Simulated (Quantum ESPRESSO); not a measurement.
# TlBr (Pm-3m) in Quantum ESPRESSO: a series of runs

One crystal, TlBr, is run at these levels: rev-vdW-DF2; tasks: single point, equation of state.

Everything below comes from runs of Quantum ESPRESSO 7.5. Logs are shortened: lines on timing, memory, paths and dates and some standing lists are left out, and cuts for length are marked.

### 1 Starting point

It takes space group Pm-3m (No. 221, cubic). The conventional cell has a = 3.980 Å, b = 3.980 Å, c = 3.980 Å, α = 90.00°, β = 90.00°, γ = 90.00°. Tl (site symmetry m-3m) is surrounded by 8 Br at 3.45 Å. Br (site symmetry m-3m) is surrounded by 8 Tl at 3.45 Å.

### 2 Single point, rev-vdW-DF2, 29.63 Å³/atom

File pw.in:

```
&CONTROL
  calculation = 'scf'
  prefix = 'pwscf'
  outdir = './tmp'
  pseudo_dir = './pseudo'
  tprnfor = .true.
  tstress = .true.
  disk_io = 'nowf'
/
&SYSTEM
  ibrav = 0
  nat = 2
  ntyp = 2
  ecutwfc = 62
  nbnd = 16
  input_dft = 'vdw-df2-b86r'
  occupations = 'smearing'
  smearing = 'fd'
  degauss = 0.00367493
/
&ELECTRONS
  conv_thr = 4d-10
  electron_maxstep = 120
  mixing_beta = 0.5
/
ATOMIC_SPECIES
Tl   204.3800 Tl.upf
Br    79.9040 Br.upf
CELL_PARAMETERS angstrom
   3.8987527127    0.0000000000    0.0000000000
   0.0000000000    3.8987527127    0.0000000000
   0.0000000000    0.0000000000    3.8987527127
ATOMIC_POSITIONS crystal
Tl     0.0000000000    0.0000000000    0.0000000000
Br     0.5000000000    0.5000000000    0.5000000000
K_POINTS automatic
7 7 7 0 0 0
```

Potentials or basis: PseudoDojo 0.4.1 SR PBE standard.

Launch:

```console
$ OMP_NUM_THREADS=1 pw.x -in pw.in > pw.out
```

pw.out:

```text
This program is part of the open-source Quantum ESPRESSO suite
     for quantum simulation of materials; please cite
         "P. Giannozzi et al., J. Phys.:Condens. Matter 21 395502 (2009);
         "P. Giannozzi et al., J. Phys.:Condens. Matter 29 465901 (2017);
         "P. Giannozzi et al., J. Chem. Phys. 152 154105 (2020);
     in publications or presentations arising from this work. More details at

     IMPORTANT: XC functional enforced from input :
     Exchange-correlation= VDW-DF2-B86R
                           (   1   4  26   0   2   0   0)
     Any further DFT definition will be discarded
     Please, verify this is what you really want

     Message from routine setup:
     using ibrav=0 with symmetry is DISCOURAGED, use correct ibrav instead

     G-vector sticks info
     --------------------
     sticks:   dense  smooth     PW     G-vecs:    dense   smooth      PW
     Sum        1085    1085    305                26193    26193    4139

     Using Slab Decomposition

     bravais-lattice index     =            0
     lattice parameter (alat)  =       7.3676  a.u.
     unit-cell volume          =     399.9205 (a.u.)^3
     number of atoms/cell      =            2
     number of atomic types    =            2
     number of electrons       =        20.00
     number of Kohn-Sham states=           16
     kinetic-energy cutoff     =      62.0000  Ry
     charge density cutoff     =     248.0000  Ry
     scf convergence threshold =      4.0E-10
     mixing beta               =       0.5000
     number of iterations used =            8  plain     mixing
     Exchange-correlation= VDW-DF2-B86R
                           (   1   4  26   0   2   0   0)

     celldm(1)=   7.367575  celldm(2)=   0.000000  celldm(3)=   0.000000
     celldm(4)=   0.000000  celldm(5)=   0.000000  celldm(6)=   0.000000

     crystal axes: (cart. coord. in units of alat)
               a(1) = (   1.000000   0.000000   0.000000 )
               a(2) = (   0.000000   1.000000   0.000000 )
               a(3) = (   0.000000   0.000000   1.000000 )

     reciprocal axes: (cart. coord. in units 2 pi/alat)
               b(1) = (  1.000000  0.000000  0.000000 )
               b(2) = (  0.000000  1.000000  0.000000 )
               b(3) = (  0.000000  0.000000  1.000000 )

     PseudoPot. # 1 for Tl read from file:
     Tl.upf
     Pseudo is Norm-conserving + core correction, Zval = 13.0
     Generated using ONCVPSP code by D. R. Hamann
     Using radial grid of 2032 points,  6 beta functions with:
                l(1) =   0
                l(2) =   0
                l(3) =   1
                l(4) =   1
                l(5) =   2
                l(6) =   2

     PseudoPot. # 2 for Br read from file:
     Br.upf
     Pseudo is Norm-conserving + core correction, Zval =  7.0
     Generated using ONCVPSP code by D. R. Hamann
     Using radial grid of 1098 points,  6 beta functions with:
                l(1) =   0
                l(2) =   0
                l(3) =   1
                l(4) =   1
                l(5) =   2
                l(6) =   2

     atomic species   valence    mass     pseudopotential
     Tl               13.00   204.38000     Tl( 1.00)
     Br                7.00    79.90400     Br( 1.00)

     48 Sym. Ops., with inversion, found

   Cartesian axes

     site n.     atom                  positions (alat units)
         1        Tl     tau(   1) = (   0.0000000   0.0000000   0.0000000  )
         2        Br     tau(   2) = (   0.5000000   0.5000000   0.5000000  )

     number of k points=    20  Fermi-Dirac smearing, width (Ry)=  0.0037
                       cart. coord. in units 2pi/alat
        k(    1) = (   0.0000000   0.0000000   0.0000000), wk =   0.0058309
        k(    2) = (   0.0000000   0.0000000   0.1428571), wk =   0.0349854
        k(    3) = (   0.0000000   0.0000000   0.2857143), wk =   0.0349854
        k(    4) = (   0.0000000   0.0000000   0.4285714), wk =   0.0349854
        k(    5) = (   0.0000000   0.1428571   0.1428571), wk =   0.0699708
        k(    6) = (   0.0000000   0.1428571   0.2857143), wk =   0.1399417
[... 12 lines left out ...]
        k(   19) = (   0.2857143   0.4285714   0.4285714), wk =   0.1399417
        k(   20) = (   0.4285714   0.4285714   0.4285714), wk =   0.0466472

     Dense  grid:    26193 G-vectors     FFT dimensions: (  40,  40,  40)

     Initial potential from superposition of free atoms

     starting charge      19.9950, renormalised to      20.0000

     %%%%%%%%%%%%%%%%%%%%%%%%%%%%%%%%%%%%%%%%%%%%%%%%%%%%%%%%%%%%%%%%%%%%%%%%
     %                                                                      %
     % You are using vdW-DF, which was implemented by the Thonhauser group. %
     % Please cite the following two papers that made this development      %
     % possible and the two reviews that describe the various versions:     %
     %                                                                      %
     %   T. Thonhauser et al., PRL 115, 136402 (2015).                      %
     %   T. Thonhauser et al., PRB 76, 125112 (2007).                       %
     %   K. Berland et al., Rep. Prog. Phys. 78, 066501 (2015).             %
     %   D.C. Langreth et al., J. Phys.: Condens. Matter 21, 084203 (2009). %
     %                                                                      %
     % If you are calculating stress with vdW-DF, please also cite:         %
     %                                                                      %
     %   R. Sabatini et al., J. Phys.: Condens. Matter 24, 424209 (2012).   %
     %                                                                      %
     %%%%%%%%%%%%%%%%%%%%%%%%%%%%%%%%%%%%%%%%%%%%%%%%%%%%%%%%%%%%%%%%%%%%%%%%

     %%%%%%%%%%%%%%%%%%%%%%%%%%%%%%%%%%%%%%%%%%%%%%%%%%%%%%%%%%%%%%%%%%%%%%%%
     %                                                                      %
     %  vdW-DF NEWS:                                                        %
     %                                                                      %
     %  * vdW-DF3 is now available. DOI: 10.1021/acs.jctc.0c00471           %
     %    use with input_dft = 'vdW-DF3-opt1' or 'vdW-DF3-opt2'             %
     %                                                                      %
     %  * Unscreened and range-separated hybrid vdW-DF-cx functionals       %
     %    DOI: 10.1063/1.4986522 and 10.1088/1361-648X/ac2ad2               %
     %    use with input_dft = 'vdW-DF-cx0'    and 'vdW-DF-ahcx'            %
     %  * Unscreened and range-separated hybrid vdW-DF2-b86r functionals    %
     %    DOI: 10.1063/1.4986522 and DOI: 10.1103/PhysRevX.12.041003        %
     %    use with input_dft = 'vdW-DF2-br0' and 'vdW-DF2-ahbr'             %
     %                                                                      %
     %%%%%%%%%%%%%%%%%%%%%%%%%%%%%%%%%%%%%%%%%%%%%%%%%%%%%%%%%%%%%%%%%%%%%%%%

     Starting wfcs are   13 randomized atomic wfcs +    3 random wfcs

     Self-consistent Calculation

     iteration #  1     ecut=    62.00 Ry     beta= 0.50
     Davidson diagonalization with overlap
     ethr =  1.00E-02,  avg # of iterations =  5.0

     Threshold (ethr) on eigenvalues was too large:
     Diagonalizing with lowered threshold

     Davidson diagonalization with overlap
     ethr =  2.24E-04,  avg # of iterations =  2.5

     total energy              =    -153.28218256 Ry
     estimated scf accuracy    <       0.04437170 Ry

     iteration #  2     ecut=    62.00 Ry     beta= 0.50
     Davidson diagonalization with overlap
     ethr =  2.22E-04,  avg # of iterations =  2.3

     total energy              =    -153.29363780 Ry
     estimated scf accuracy    <       0.00263431 Ry

     iteration #  3     ecut=    62.00 Ry     beta= 0.50
     Davidson diagonalization with overlap
     ethr =  1.32E-05,  avg # of iterations =  3.8

     total energy              =    -153.29400644 Ry
     estimated scf accuracy    <       0.00036312 Ry

     iteration #  4     ecut=    62.00 Ry     beta= 0.50
     Davidson diagonalization with overlap
     ethr =  1.82E-06,  avg # of iterations =  3.5

     total energy              =    -153.29403835 Ry
     estimated scf accuracy    <       0.00001027 Ry

     iteration #  5     ecut=    62.00 Ry     beta= 0.50
     Davidson diagonalization with overlap
     ethr =  5.14E-08,  avg # of iterations =  2.0

     total energy              =    -153.29403893 Ry
     estimated scf accuracy    <       0.00000262 Ry

     iteration #  6     ecut=    62.00 Ry     beta= 0.50
     Davidson diagonalization with overlap
     ethr =  1.31E-08,  avg # of iterations =  2.0

     total energy              =    -153.29403942 Ry
     estimated scf accuracy    <       0.00000168 Ry

     iteration #  7     ecut=    62.00 Ry     beta= 0.50
     Davidson diagonalization with overlap
     ethr =  8.38E-09,  avg # of iterations =  2.0

     total energy              =    -153.29403957 Ry
     estimated scf accuracy    <       0.00000007 Ry

     iteration #  8     ecut=    62.00 Ry     beta= 0.50
     Davidson diagonalization with overlap
     ethr =  3.67E-10,  avg # of iterations =  2.0

     End of self-consistent calculation

          k = 0.0000 0.0000 0.0000 (  3287 PWs)   bands (ev):

    -7.9978  -4.1404  -4.1404  -3.9271  -3.9271  -3.9271   1.2042   4.5363
     4.5363   4.5363  12.9664  12.9664  13.4536  13.4536  13.4536  17.8507

          k = 0.0000 0.0000 0.1429 (  3295 PWs)   bands (ev):

    -7.9460  -4.1379  -4.1106  -3.9418  -3.9418  -3.9258   0.9822   4.6351
     4.6351   4.6814  11.6518  13.0906  13.1239  13.1239  14.3379  18.9337

          k = 0.0000 0.0000 0.2857 (  3298 PWs)   bands (ev):

    -7.8241  -4.1321  -4.0461  -3.9744  -3.9744  -3.9229   0.5112   4.8728
     4.8728   5.1498   9.6806  12.4051  12.4051  13.4362  16.2681  17.8963

          k = 0.0000 0.0000 0.4286 (  3306 PWs)   bands (ev):

    -7.7200  -4.1275  -4.0001  -4.0001  -3.9979  -3.9205   0.1580   5.0833
     5.0833   5.8780   8.0785  11.8478  11.8478  13.8423  16.7774  18.8382

          k = 0.0000 0.1429 0.1429 (  3279 PWs)   bands (ev):

    -7.8986  -4.1222  -4.0930  -3.9522  -3.9426  -3.9372   0.8852   4.1417
     4.7209   5.2447  11.1483  12.1085  12.9402  13.7521  15.1081  17.9055

          k = 0.0000 0.1429 0.2857 (  3300 PWs)   bands (ev):

    -7.7877  -4.1118  -4.0308  -3.9737  -3.9715  -3.9353   0.6030   4.0488
     4.9253   5.6393   9.6013  11.8427  12.4710  14.1141  16.6466  17.6832
[... 51 lines left out ...]
          k = 0.2857 0.2857 0.2857 (  3299 PWs)   bands (ev):

    -7.5877  -4.0248  -4.0248  -3.9698  -3.9698  -3.9425   1.2272   3.8770
     3.8770   5.0274   9.9100   9.9100  11.1755  16.5814  16.5814  16.6246

          k = 0.2857 0.2857 0.4286 (  3298 PWs)   bands (ev):

    -7.5203  -4.0574  -4.0218  -3.9676  -3.9613  -3.9090   1.5359   3.6020
     4.2341   4.4363   9.1176   9.5621  11.2657  16.1892  16.7280  17.5583

          k = 0.2857 0.4286 0.4286 (  3296 PWs)   bands (ev):

    -7.4541  -4.0623  -4.0515  -4.0015  -3.9372  -3.8726   2.2273   3.4184
     3.8235   4.2727   8.8706   9.1380  10.1485  16.4244  18.0035  18.1934

          k = 0.4286 0.4286 0.4286 (  3292 PWs)   bands (ev):

    -7.3760  -4.0904  -4.0904  -4.0620  -3.8711  -3.8711   2.8549   3.8602
     3.8639   3.8639   8.1988   8.1988   8.7798  18.3188  18.8037  18.8037

     the Fermi energy is     6.9955 ev

!    total energy              =    -153.29403959 Ry
     estimated scf accuracy    <          3.1E-10 Ry
     smearing contrib. (-TS)   =      -0.00000000 Ry
     internal energy E=F+TS    =    -153.29403959 Ry

     The total energy is F=E-TS. E is the sum of the following terms:
     one-electron contribution =     -27.57602827 Ry
     hartree contribution      =      26.86378314 Ry
     xc contribution           =     -48.81858713 Ry
     ewald contribution        =    -103.76320733 Ry

     convergence has been achieved in   8 iterations

     Forces acting on atoms (cartesian axes, Ry/au):

     atom    1 type  1   force =     0.00000000    0.00000000    0.00000000
     atom    2 type  2   force =     0.00000000    0.00000000    0.00000000

     Total force =     0.000000     Total SCF correction =     0.000000

     Computing stress (Cartesian axis) and pressure

          total   stress  (Ry/bohr**3)                   (kbar)     P=       17.95
   0.00012202   0.00000000   0.00000000           17.95        0.00        0.00
   0.00000000   0.00012202   0.00000000            0.00       17.95        0.00
   0.00000000   0.00000000   0.00012202            0.00        0.00       17.95

=------------------------------------------------------------------------------=
   JOB DONE.
=------------------------------------------------------------------------------=
```

It took 69 s on 1 thread of Arm Neoverse V2, shared host; peak memory 0.1 GiB.

What came out:

```yaml
Free_energy: -2085.6717 eV
Pressure: 1.8 GPa
Band_gap_on_the_k_mesh: 2.20 eV, direct
```

Caveat: the potentials were made for another functional, which shifts forces and pressure; spin-orbit coupling is left out, which as a rule narrows the gap of such compounds by several tenths of an eV; an odd mesh through Γ misses points on the zone boundary, where band edges often lie.

### 3 Single point, rev-vdW-DF2, 30.26 Å³/atom

pw.in: that of step 2 with these lines changed.

```diff
@@ -29,5 +29,5 @@
 CELL_PARAMETERS angstrom
-   3.8987527127    0.0000000000    0.0000000000
-   0.0000000000    3.8987527127    0.0000000000
-   0.0000000000    0.0000000000    3.8987527127
+   3.9262096223    0.0000000000    0.0000000000
+   0.0000000000    3.9262096223    0.0000000000
+   0.0000000000    0.0000000000    3.9262096223
 ATOMIC_POSITIONS crystal
```

Potentials or basis: PseudoDojo 0.4.1 SR PBE standard.

Launch:

```console
$ OMP_NUM_THREADS=1 pw.x -in pw.in > pw.out
```

It took 70 s on 1 thread of Arm Neoverse V2, shared host; peak memory 0.1 GiB.

It converged, with:

* Free energy: -2085.6832 eV
* Pressure: 1.1 GPa
* Band gap on the k mesh: 2.23 eV, direct

Caveat: the potentials were made for another functional, which shifts forces and pressure; spin-orbit coupling is left out, which as a rule narrows the gap of such compounds by several tenths of an eV; an odd mesh through Γ misses points on the zone boundary, where band edges often lie.

### 4 Single point, rev-vdW-DF2, 30.89 Å³/atom

pw.in: that of step 3 with these lines changed.

```diff
@@ -29,5 +29,5 @@
 CELL_PARAMETERS angstrom
-   3.9262096223    0.0000000000    0.0000000000
-   0.0000000000    3.9262096223    0.0000000000
-   0.0000000000    0.0000000000    3.9262096223
+   3.9532877857    0.0000000000    0.0000000000
+   0.0000000000    3.9532877857    0.0000000000
+   0.0000000000    0.0000000000    3.9532877857
 ATOMIC_POSITIONS crystal
```

Launch:

```console
$ OMP_NUM_THREADS=1 pw.x -in pw.in > pw.out
```

Wall time 71 s (1 thread of Arm Neoverse V2, shared host); peak memory 0.1 GiB.

It converged, with:

```yaml
Free_energy: -2085.6899 eV
Pressure: 0.6 GPa
Band_gap_on_the_k_mesh: 2.26 eV, direct
```

Caveat: the potentials were made for another functional, which shifts forces and pressure; spin-orbit coupling is left out, which as a rule narrows the gap of such compounds by several tenths of an eV; an odd mesh through Γ misses points on the zone boundary, where band edges often lie.

### 5 Single point, rev-vdW-DF2, 31.52 Å³/atom

pw.in: that of step 4 with these lines changed.

```diff
@@ -29,5 +29,5 @@
 CELL_PARAMETERS angstrom
-   3.9532877857    0.0000000000    0.0000000000
-   0.0000000000    3.9532877857    0.0000000000
-   0.0000000000    0.0000000000    3.9532877857
+   3.9800000000    0.0000000000    0.0000000000
+   0.0000000000    3.9800000000    0.0000000000
+   0.0000000000    0.0000000000    3.9800000000
 ATOMIC_POSITIONS crystal
```

Launch:

```console
$ OMP_NUM_THREADS=1 pw.x -in pw.in > pw.out
```

Wall time 70 s (1 thread of Arm Neoverse V2, shared host); peak memory 0.11 GiB.

The run converged. Its results:

* Free energy: -2085.6922 eV
* Pressure: 0.0 GPa
* Band gap on the k mesh: 2.28 eV, direct

Caveat: the potentials were made for another functional, which shifts forces and pressure; spin-orbit coupling is left out, which as a rule narrows the gap of such compounds by several tenths of an eV; an odd mesh through Γ misses points on the zone boundary, where band edges often lie.

### 6 Single point, rev-vdW-DF2, 32.15 Å³/atom

pw.in: that of step 5 with these lines changed.

```diff
@@ -29,5 +29,5 @@
 CELL_PARAMETERS angstrom
-   3.9800000000    0.0000000000    0.0000000000
-   0.0000000000    3.9800000000    0.0000000000
-   0.0000000000    0.0000000000    3.9800000000
+   4.0063583840    0.0000000000    0.0000000000
+   0.0000000000    4.0063583840    0.0000000000
+   0.0000000000    0.0000000000    4.0063583840
 ATOMIC_POSITIONS crystal
```

Potentials or basis: PseudoDojo 0.4.1 SR PBE standard.

Launch:

```console
$ OMP_NUM_THREADS=1 pw.x -in pw.in > pw.out
```

Wall time 71 s (1 thread of Arm Neoverse V2, shared host); peak memory 0.11 GiB.

The run converged. Its results:

- Free energy: -2085.6907 eV
- Pressure: -0.4 GPa
- Band gap on the k mesh: 2.31 eV, direct

Caveat: the potentials were made for another functional, which shifts forces and pressure; spin-orbit coupling is left out, which as a rule narrows the gap of such compounds by several tenths of an eV; an odd mesh through Γ misses points on the zone boundary, where band edges often lie.

### 7 Single point, rev-vdW-DF2, 32.78 Å³/atom

pw.in: that of step 6 with these lines changed.

```diff
@@ -29,5 +29,5 @@
 CELL_PARAMETERS angstrom
-   4.0063583840    0.0000000000    0.0000000000
-   0.0000000000    4.0063583840    0.0000000000
-   0.0000000000    0.0000000000    4.0063583840
+   4.0323744272    0.0000000000    0.0000000000
+   0.0000000000    4.0323744272    0.0000000000
+   0.0000000000    0.0000000000    4.0323744272
 ATOMIC_POSITIONS crystal
```

Launch:

```console
$ OMP_NUM_THREADS=1 pw.x -in pw.in > pw.out
```

Run time: 70 s. Hardware: 1 thread of Arm Neoverse V2, shared host; peak memory 0.11 GiB.

The run converged. Its results:

| Property | Result |
| --- | --- |
| Free energy | -2085.6858 eV |
| Pressure | -0.8 GPa |
| Band gap on the k mesh | 2.33 eV, direct |

Caveat: the potentials were made for another functional, which shifts forces and pressure; spin-orbit coupling is left out, which as a rule narrows the gap of such compounds by several tenths of an eV; an odd mesh through Γ misses points on the zone boundary, where band edges often lie.

### 8 Single point, rev-vdW-DF2, 33.41 Å³/atom

pw.in: that of step 7 with these lines changed.

```diff
@@ -29,5 +29,5 @@
 CELL_PARAMETERS angstrom
-   4.0323744272    0.0000000000    0.0000000000
-   0.0000000000    4.0323744272    0.0000000000
-   0.0000000000    0.0000000000    4.0323744272
+   4.0580590332    0.0000000000    0.0000000000
+   0.0000000000    4.0580590332    0.0000000000
+   0.0000000000    0.0000000000    4.0580590332
 ATOMIC_POSITIONS crystal
```

Launch:

```console
$ OMP_NUM_THREADS=1 pw.x -in pw.in > pw.out
```

Wall time 71 s (1 thread of Arm Neoverse V2, shared host); peak memory 0.11 GiB.

The run converged. Its results:

| Property | Result |
| --- | --- |
| Free energy | -2085.6779 eV |
| Pressure | -1.2 GPa |
| Band gap on the k mesh | 2.35 eV, direct |

Caveat: the potentials were made for another functional, which shifts forces and pressure; spin-orbit coupling is left out, which as a rule narrows the gap of such compounds by several tenths of an eV; an odd mesh through Γ misses points on the zone boundary, where band edges often lie.

### 9 Equation of state, rev-vdW-DF2

Potentials or basis: PseudoDojo 0.4.1 SR PBE standard.

This step only gathers the single runs of the series.

Results:

| Item | Value |
| --- | --- |
| Equilibrium volume | 31.58 Å³/atom |
| Bulk modulus | 24 GPa |
| Pressure derivative of the bulk modulus | 5.1 |

Energy against volume, from the lowest point:
| volume (Å³/atom) | energy (meV/atom) |
| --- | --- |
| 29.631 | 10.26 |
| 30.262 | 4.49 |
| 30.892 | 1.16 |
| 31.522 | 0.00 |
| 32.153 | 0.75 |
| 32.783 | 3.19 |
| 33.414 | 7.13 |

Caveat: the potentials were made for another functional, which shifts forces and pressure.
